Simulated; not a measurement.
The system is SiO2 (Cristobalite).

```
CELL_PARAMETERS angstrom
4.98200 0.00000 0.00000
0.00000 4.98200 0.00000
0.00000 0.00000 6.96300
ATOMIC_POSITIONS crystal
Si 0.79897 0.20103 0.75000
Si 0.70103 0.70103 0.50000
Si 0.20103 0.79897 0.25000
Si 0.29897 0.29897 0.00000
O 0.10347 0.23989 0.82187
O 0.26011 0.60347 0.07187
O 0.89653 0.76011 0.32187
O 0.73989 0.39653 0.57187
O 0.60347 0.26011 0.92813
O 0.76011 0.89653 0.67813
O 0.39653 0.73989 0.42813
O 0.23989 0.10347 0.17813
```

Program: an electronic-structure code. Alike in all runs: task band structure; potentials or basis all-electron LAPW, scalar-relativistic; no spin polarisation; cell as given; k mesh 6 × 6 × 4; cutoff (eV) 516; smearing fermi-dirac 0.05 eV; basis error allowed 0.002 eV/atom.

Question: Order these runs on this cell by their band gap on the k mesh, lowest first.
A. level LDA
B. level r2SCAN
C. level PBEsol

Answer: A (5.52 eV), C (5.72 eV), B (6.37 eV).

Caveats: the cell was measured hot, at 340 K.

Wall times with 12 atoms in the input: PBEsol band structure, 69 s; r2SCAN band structure, 72 s; LDA band structure, 75 s. They ran on 8 threads of Intel Xeon 6975P-C (Granite Rapids). This isn't a like-for-like benchmark. The hosts were shared, and the program was a development build.
